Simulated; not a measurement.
The elements of this relaxed crystal are hidden behind letters.

```
lattice vectors (Å)
   0.0000    2.2107    2.2107
   2.2107    0.0000    2.2107
   2.2107    2.2107    0.0000
fractional positions
X 0.5000 0.5000 0.5000
Z 0.0000 0.0000 0.0000
```

Method: DFT PBE, scalar-relativistic, plane waves, PAW. Cutoff 420 eV, Γ-centred 22×22×22 mesh (2-atom cell), Gaussian smearing of 0.10 eV, no spin polarisation.

- Space group: Fm-3m (No. 225)
- Conventional cell: a = 4.421 Å
- Volume per atom: 10.80 Å³
- Density: 8.22 g/cm³
- Energy over the elements: −0.96 eV/atom
- Gap on the 22×22×22 mesh of the 2-atom cell: 0 eV (a metal)

Energies are uncorrected and count from the elements' standard states at the same level.

Question: X is a d-block element of period 5 and Z is a p-block element of period 2. Which elements are they?

Answer: X = Nb, Z = N, so the formula is NbN, here in the rock salt type. Density times volume gives a mean mass of 8.22 × 10.80/1.6605 = 53.5 u per atom, and this set has 53.5 u. Nb is surrounded by 6 N at 2.21 Å; N is surrounded by 6 Nb at 2.21 Å. Other sets within the hints have nearly the same mass, so mass alone doesn't settle it; this one was computed.

Symmetry constrained the relaxation, so the result can be a saddle point. Another cell of NbN relaxed alike, in P6_3/mmc (a cell as deposited in COD), lies 156 meV/atom lower, so this cell isn't the stable form at this level.

Wall times, where recorded: PBE single point (2 runs, 2 atoms), 1.1 to 1.2 s each; PBE cell relaxation (3 runs, 2 to 4 atoms), 3.1 to 52 s each. They ran on one thread of Arm Neoverse V1. Launch command: `dft run input.yaml --threads 1 --pin off --max-ram 2560MiB --backend cpu --events-out ev --progress --plain --runs-dir out`. Each time covers all that its run computed. The hosts were shared, so the times are rough. The program was a development build.
